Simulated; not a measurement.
Sn2Ir:

```
Ir Sn
1.0
     0.00000    3.16900    3.16900
     3.16900    0.00000    3.16900
     3.16900    3.16900    0.00000
Ir Sn
1 2
Direct
  0.00000 0.00000 0.00000
  0.75000 0.75000 0.75000
  0.25000 0.25000 0.25000
```

| Property | Result |
| --- | --- |
| Program | unnamed code |
| Task | relaxation of cell and atoms |
| Functional | PBEsol |
| Dispersion | D4 |
| Potentials or basis | built-in PAW |
| Cutoff | 420 eV (not typed: the program's choice for these potentials) |
| k mesh | 7 × 7 × 7 |
| Occupations | fermi-dirac, width 0.05 eV |
| Spin | no spin polarisation |

At the start: volume 21.22 Å³/atom.

Q: How do energy, volume and symmetry change on relaxing?

A: It ends after 4 steps and the volume is 20.88 Å³/atom (-1.6 %); space group Fm-3m (No. 225, to 0.05 Å).

The path:
```
step  energy change (eV)  largest force (eV/Å)  volume (Å³)
   1              0.0000                0.0000        63.65
   2             -0.0074                0.0000        62.71
   3             -0.0075                0.0000        62.63
   4             -0.0069                0.0000        62.63
```

Final structure:
```
CELL_PARAMETERS angstrom
0.00000 3.15194 3.15194
3.15194 0.00000 3.15194
3.15194 3.15194 0.00000
ATOMIC_POSITIONS crystal
Ir 0.00000 0.00000 0.00000
Sn 0.75000 0.75000 0.75000
Sn 0.25000 0.25000 0.25000
```

Caveat: the plane-wave basis is chosen anew once the cell has moved, so the energies of steps on either side of that aren't comparable; pairwise dispersion overbinds metals, which lowers pressure and volume; the PAW data sets come from PBE, with cores solved anew for the run's functional, which leaves a small shift of forces and pressure.

Time and hardware: a run of the PBEsol+D4 cell relaxation behind this (3 atoms in its input) needed 7.9 s (wall time) on one thread of Intel Xeon at 2.3 GHz, with a peak memory of 0.38 GiB. The command was `dft run input.yaml --threads 1 --pin off --max-ram 3584MiB --backend cpu --events-out ev --progress --plain --runs-dir out`. The host was shared with other jobs. The program was a development build.
